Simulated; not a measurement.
CuNiAu:

```
CELL_PARAMETERS angstrom
2.74582 0.00000 0.00000
-1.37291 2.37795 0.00000
0.00000 0.00000 6.34098
ATOMIC_POSITIONS crystal
Au 0.33333 0.66667 0.99786
Cu 0.00000 0.00000 0.35092
Ni 0.66667 0.33333 0.65122
```

The cell comes from a database or a generator and needn't be the stable form of this composition.

Program: an electronic-structure code. Alike in all runs: potentials or basis all-electron LAPW, scalar-relativistic; spin collinear, ferromagnetic start; cell as given; k mesh 11 × 11 × 4; smearing fermi-dirac 0.05 eV.

Q: Order these runs on this cell by their pressure, lowest first.
A. level PBEsol; cutoff (eV) 315; basis error allowed 0.001 eV/atom
B. level PBE; cutoff (eV) 292; basis error allowed 0.002 eV/atom
C. level LDA; cutoff (eV) 292; basis error allowed 0.002 eV/atom

A: C (-12.6 GPa), A (-7.2 GPa), B (1.1 GPa).

Not every run made on this cell is shown here.

Time and hardware: 3 timed runs behind this (inputs of 3 atoms) took 20 to 86 s of wall time each, on 4 threads of AMD EPYC 9R45 (Zen 5) or Arm Neoverse V1. The hosts were shared, and the program was a development build.
